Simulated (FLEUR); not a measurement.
Input of a FLEUR MaX-R8.1 (patched build s14) run:

File inp.xml:

```xml
<?xml version="1.0" encoding="UTF-8" standalone="no"?>
<fleurInput fleurInputVersion="0.39">
   <comment>
      HfS2                                                                                                
   </comment>
   <calculationSetup>
      <cutoffs Kmax="4.49" Gmax="13.9" GmaxXC="13.9" numbands="150"/>
      <scfLoop itmax="60" minDistance="0.00001" maxIterBroyd="15" imix="Anderson" alpha="0.05" precondParam="0.0" spinf="2.0"/>
      <coreElectrons ctail="T" frcor="F" kcrel="0" coretail_lmax="0"/>
      <xcFunctional name="pbe" relativisticCorrections="F"/>
      <magnetism jspins="1"/>
      <soc l_soc="T" theta="0.0" phi="0.0" spav="F"/>
      <expertModes spex="0" secvar="F"/>
      <geometryOptimization l_f="F" forcealpha="1.0" forcemix="BFGS" epsdisp="0.00001" epsforce="0.00001"/>
      <ldaU l_linMix="F" mixParam="0.05" spinf="1.0"/>
   </calculationSetup>
   <cell>
      <bzIntegration valenceElectrons="38.0" mode="hist" fermiSmearingEnergy="0.00183747">
         <kPointListSelection listName="default-1"/>
         <!-- k-points included here -->
         <xi:include xmlns:xi="http://www.w3.org/2001/XInclude" href="kpts.xml"> </xi:include>
      </bzIntegration>
      <!-- symmetry operations included here -->
      <xi:include xmlns:xi="http://www.w3.org/2001/XInclude" href="sym.xml"> </xi:include>
      <bulkLattice scale="1.0">
         <bravaisMatrix>
            <row-1>    6.8779684857168366     0.0000000000000000     0.0000000000000000</row-1>
            <row-2>   -3.4389842428584183     5.9564954350137267     0.0000000000000000</row-2>
            <row-3>    0.0000000000000000     0.0000000000000000    11.4433545987063034</row-3>
         </bravaisMatrix>
      </bulkLattice>
   </cell>
   <atomSpecies>
      <species name="Hafnium (Hf)" element="Hf" atomicNumber="72">
         <mtSphere radius="2.59" gridPoints="857" logIncrement="0.016"/>
         <atomicCutoffs lmax="10" lnonsphr="8"/>
         <electronConfig flipSpins="F">
            <coreConfig>(1s1/2) (2s1/2) (2p1/2) (2p3/2) (3s1/2) (3p1/2) (3p3/2) (4s1/2) (3d3/2) (3d5/2) (4p1/2) (4p3/2) (4d3/2) (4d5/2)</coreConfig>
            <valenceConfig>(5s1/2) (5p1/2) (5p3/2) (6s1/2) (4f5/2) (4f7/2) (5d3/2) (5d5/2)</valenceConfig>
            <stateOccupation state="(5d3/2)" spinUp="0.400000" spinDown="0.400000"/>
            <stateOccupation state="(5d5/2)" spinUp="0.600000" spinDown="0.600000"/>
         </electronConfig>
         <energyParameters s="6" p="6" d="5" f="4"/>
         <lo type="SCLO" l="0" n="5" eDeriv="0"/>
         <lo type="SCLO" l="1" n="5" eDeriv="0"/>
         <lo type="SCLO" l="2" n="5" eDeriv="2"/>
         <lo type="SCLO" l="3" n="4" eDeriv="2"/>
      </species>
      <species name="Sulfur (S)" element="S" atomicNumber="16">
         <mtSphere radius="1.85" gridPoints="613" logIncrement="0.019"/>
         <atomicCutoffs lmax="8" lnonsphr="6"/>
         <electronConfig flipSpins="F">
            <coreConfig>(1s1/2) (2s1/2) (2p1/2) (2p3/2)</coreConfig>
            <valenceConfig>(3s1/2) (3p1/2) (3p3/2)</valenceConfig>
            <stateOccupation state="(3p1/2)" spinUp="0.666667" spinDown="0.666667"/>
            <stateOccupation state="(3p3/2)" spinUp="1.333333" spinDown="1.333333"/>
         </electronConfig>
         <energyParameters s="3" p="3" d="3" f="4"/>
         <lo type="SCLO" l="0" n="3" eDeriv="2"/>
         <lo type="SCLO" l="1" n="3" eDeriv="2"/>
         <lo type="SCLO" l="2" n="3" eDeriv="2"/>
         <lo type="SCLO" l="3" n="4" eDeriv="2"/>
      </species>
   </atomSpecies>
   <atomGroups>
      <atomGroup species="Hafnium (Hf)">
         <relPos label="                   1">.0000000000 .0000000000 .0000000000</relPos>
         <force calculate="T" relaxXYZ="TTT"/>
      </atomGroup>
      <atomGroup species="Sulfur (S)">
         <relPos label="                   2">1.000/3.000 -1.000/3.000 .2360479500</relPos>
         <relPos label="                   3">-1.000/3.000 1.000/3.000 -.2360479500</relPos>
         <force calculate="T" relaxXYZ="TTT"/>
      </atomGroup>
   </atomGroups>
   <output dos="F" band="F" slice="F">
      <checks vchk="F" cdinf="F"/>
      <bandDOS minEnergy="-.5*Htr" maxEnergy="0.5*Htr" sigma="0.015" storeEVData="T"/>
      <vacuumDOS vacdos="F" integ="F" star="F" nstars="0" locx1="0.0" locy1="0.0" locx2="0.0" locy2="0.0" nstm="0" tworkf="0.0"/>
      <unfoldingBand unfoldBand="F" supercellX="1" supercellY="1" supercellZ="1"/>
      <plotting iplot="0" polar="F">
         <plot TwoD="T" vec1="  1.0  0.0  0.0" vec2="  0.0  1.0  0.0" vec3="  0.0  0.0  1.0" zero="  0.0  0.0  0.0" file="plot"/>
      </plotting>
      <chargeDensitySlicing numkpt="0" minEigenval="0.0" maxEigenval="0.0" nnne="0" pallst="F"/>
      <specialOutput eonly="F"/>
      <magneticCircularDichroism mcd="F" energyLo="-10.0" energyUp="0.0"/>
   </output>
  <!-- We include the file relax.xml here to enable relaxations (see documentation) -->
  <xi:include xmlns:xi="http://www.w3.org/2001/XInclude" href="relax.xml"> <xi:fallback/> </xi:include>
</fleurInput>
```

The input crystal.txt:

```
HfS2
&input cartesian=F /
3.6396641800  0.0000000000  0.0000000000
-1.8198320900  3.1520416411  0.0000000000
0.0000000000  0.0000000000  6.0555624700
1.8897261246
1.0 1.0 1.0

3
72 0.0000000000  0.0000000000  0.0000000000
16 0.3333333333  0.6666666667  0.2360479500
16 0.6666666667  0.3333333333  0.7639520500

&soc 0.0 0.0 /
&kpt div1=6 div2=6 div3=4 gamma=T /
```

The input inp.xml (bands):

```
<?xml version="1.0" encoding="UTF-8" standalone="no"?>
<fleurInput fleurInputVersion="0.39">
   <comment>
      HfS2                                                                                                
   </comment>
   <calculationSetup>
      <cutoffs Kmax="4.49" Gmax="13.9" GmaxXC="13.9" numbands="150"/>
      <scfLoop itmax="60" minDistance="0.00001" maxIterBroyd="15" imix="Anderson" alpha="0.05" precondParam="0.0" spinf="2.0"/>
      <coreElectrons ctail="T" frcor="F" kcrel="0" coretail_lmax="0"/>
      <xcFunctional name="pbe" relativisticCorrections="F"/>
      <magnetism jspins="1"/>
      <soc l_soc="T" theta="0.0" phi="0.0" spav="F"/>
      <expertModes spex="0" secvar="F"/>
      <geometryOptimization l_f="F" forcealpha="1.0" forcemix="BFGS" epsdisp="0.00001" epsforce="0.00001"/>
      <ldaU l_linMix="F" mixParam="0.05" spinf="1.0"/>
   </calculationSetup>
   <cell>
      <bzIntegration valenceElectrons="38.0" mode="hist" fermiSmearingEnergy="0.00183747">
         <kPointListSelection listName="path-1"/>
         <!-- k-points included here -->
         <xi:include xmlns:xi="http://www.w3.org/2001/XInclude" href="kpts.xml"> </xi:include>
      </bzIntegration>
      <!-- symmetry operations included here -->
      <xi:include xmlns:xi="http://www.w3.org/2001/XInclude" href="sym.xml"> </xi:include>
      <bulkLattice scale="1.0">
         <bravaisMatrix>
            <row-1>    6.8779684857168366     0.0000000000000000     0.0000000000000000</row-1>
            <row-2>   -3.4389842428584183     5.9564954350137267     0.0000000000000000</row-2>
            <row-3>    0.0000000000000000     0.0000000000000000    11.4433545987063034</row-3>
         </bravaisMatrix>
      </bulkLattice>
   </cell>
   <atomSpecies>
      <species name="Hafnium (Hf)" element="Hf" atomicNumber="72">
         <mtSphere radius="2.59" gridPoints="857" logIncrement="0.016"/>
         <atomicCutoffs lmax="10" lnonsphr="8"/>
         <electronConfig flipSpins="F">
            <coreConfig>(1s1/2) (2s1/2) (2p1/2) (2p3/2) (3s1/2) (3p1/2) (3p3/2) (4s1/2) (3d3/2) (3d5/2) (4p1/2) (4p3/2) (4d3/2) (4d5/2)</coreConfig>
            <valenceConfig>(5s1/2) (5p1/2) (5p3/2) (6s1/2) (4f5/2) (4f7/2) (5d3/2) (5d5/2)</valenceConfig>
            <stateOccupation state="(5d3/2)" spinUp="0.400000" spinDown="0.400000"/>
            <stateOccupation state="(5d5/2)" spinUp="0.600000" spinDown="0.600000"/>
         </electronConfig>
         <energyParameters s="6" p="6" d="5" f="4"/>
         <lo type="SCLO" l="0" n="5" eDeriv="0"/>
         <lo type="SCLO" l="1" n="5" eDeriv="0"/>
         <lo type="SCLO" l="2" n="5" eDeriv="2"/>
         <lo type="SCLO" l="3" n="4" eDeriv="2"/>
      </species>
      <species name="Sulfur (S)" element="S" atomicNumber="16">
         <mtSphere radius="1.85" gridPoints="613" logIncrement="0.019"/>
         <atomicCutoffs lmax="8" lnonsphr="6"/>
         <electronConfig flipSpins="F">
            <coreConfig>(1s1/2) (2s1/2) (2p1/2) (2p3/2)</coreConfig>
            <valenceConfig>(3s1/2) (3p1/2) (3p3/2)</valenceConfig>
            <stateOccupation state="(3p1/2)" spinUp="0.666667" spinDown="0.666667"/>
            <stateOccupation state="(3p3/2)" spinUp="1.333333" spinDown="1.333333"/>
         </electronConfig>
         <energyParameters s="3" p="3" d="3" f="4"/>
         <lo type="SCLO" l="0" n="3" eDeriv="2"/>
         <lo type="SCLO" l="1" n="3" eDeriv="2"/>
         <lo type="SCLO" l="2" n="3" eDeriv="2"/>
         <lo type="SCLO" l="3" n="4" eDeriv="2"/>
      </species>
   </atomSpecies>
   <atomGroups>
      <atomGroup species="Hafnium (Hf)">
         <relPos label="                   1">.0000000000 .0000000000 .0000000000</relPos>
         <force calculate="T" relaxXYZ="TTT"/>
      </atomGroup>
      <atomGroup species="Sulfur (S)">
         <relPos label="                   2">1.000/3.000 -1.000/3.000 .2360479500</relPos>
         <relPos label="                   3">-1.000/3.000 1.000/3.000 -.2360479500</relPos>
         <force calculate="T" relaxXYZ="TTT"/>
      </atomGroup>
   </atomGroups>
   <output dos="F" band="T" slice="F">
      <checks vchk="F" cdinf="F"/>
      <bandDOS minEnergy="-.5*Htr" maxEnergy="0.5*Htr" sigma="0.015" storeEVData="T"/>
      <vacuumDOS vacdos="F" integ="F" star="F" nstars="0" locx1="0.0" locy1="0.0" locx2="0.0" locy2="0.0" nstm="0" tworkf="0.0"/>
      <unfoldingBand unfoldBand="F" supercellX="1" supercellY="1" supercellZ="1"/>
      <plotting iplot="0" polar="F">
         <plot TwoD="T" vec1="  1.0  0.0  0.0" vec2="  0.0  1.0  0.0" vec3="  0.0  0.0  1.0" zero="  0.0  0.0  0.0" file="plot"/>
      </plotting>
      <chargeDensitySlicing numkpt="0" minEigenval="0.0" maxEigenval="0.0" nnne="0" pallst="F"/>
      <specialOutput eonly="F"/>
      <magneticCircularDichroism mcd="F" energyLo="-10.0" energyUp="0.0"/>
   </output>
  <!-- We include the file relax.xml here to enable relaxations (see documentation) -->
  <xi:include xmlns:xi="http://www.w3.org/2001/XInclude" href="relax.xml"> <xi:fallback/> </xi:include>
</fleurInput>
```

Potentials or basis: all-electron, FLAPW.

Run with:

```console
$ inpgen -f crystal.txt -profile fastHighL
$ # inp.xml edited to the form shown
$ fleur
$ fleur   # second run, on inp.xml (bands)
```

Problem. Predict the band gap along the path.

Solution. 1.12 eV, indirect (least direct gap 1.92 eV).

Problem. Estimate the band gap on the k mesh.

Solution. 1.12 eV, indirect (least direct gap 1.92 eV).

Core levels (eV from the Fermi level):
| atom | levels |
| --- | --- |
| 1 Hf | 1s1/2 -65197.0, 2s1/2 -11138.8, 2p1/2 -10637.1, 2p3/2 -9445.2, 3s1/2 -2534.3, 3p1/2 -2312.1, 3p3/2 -2056.6, 4s1/2 -506.8, 3d3/2 -1681.1, 3d5/2 -1625.4, 4p1/2 -415.8, 4p3/2 -357.3, 4d3/2 -207.9, 4d5/2 -197.2 |
| 2 S | 1s1/2 -2398.2, 2s1/2 -204.4, 2p1/2 -150.0, 2p3/2 -148.7 |
| 3 S | 1s1/2 -2398.2, 2s1/2 -204.4, 2p1/2 -150.0, 2p3/2 -148.7 |

Caveat: spin-orbit coupling is added in second variation on a limited number of bands.

**Experimental background.**

From “Stress-Tuned Optical Transitions in Layered 1T-MX2 (M= Hf, Zr, Sn; X= S, Se) Crystals”, 2022, arxiv:2210.12074, for a bulk crystal of HfS2: band gap 1.96 eV (indirect).

Against the measured gap of HfS2, 1.96 eV (indirect; quoted in “Stress-Tuned Optical Transitions in Layered 1T-MX2 (M= Hf, Zr, Sn; X= S, Se) Crystals”, 2022, arxiv:2210.12074), the calculated 1.12 eV is off by -0.84 eV. The value is that of PBE, without temperature or zero-point motion. Semilocal functionals fall short of measured gaps as a rule. The cell is a database's relaxed one, not the measured one, which moves gaps too.

The PBE band structure with spin-orbit coupling behind this (3 atoms in its input) took 4 min on one thread of Intel Xeon Platinum 8259CL (Skylake/Cascade Lake). Launch command: `inpgen -f crystal.txt -profile fastHighL; fleur; fleur (bands)`. The host was shared, so the time is rough.
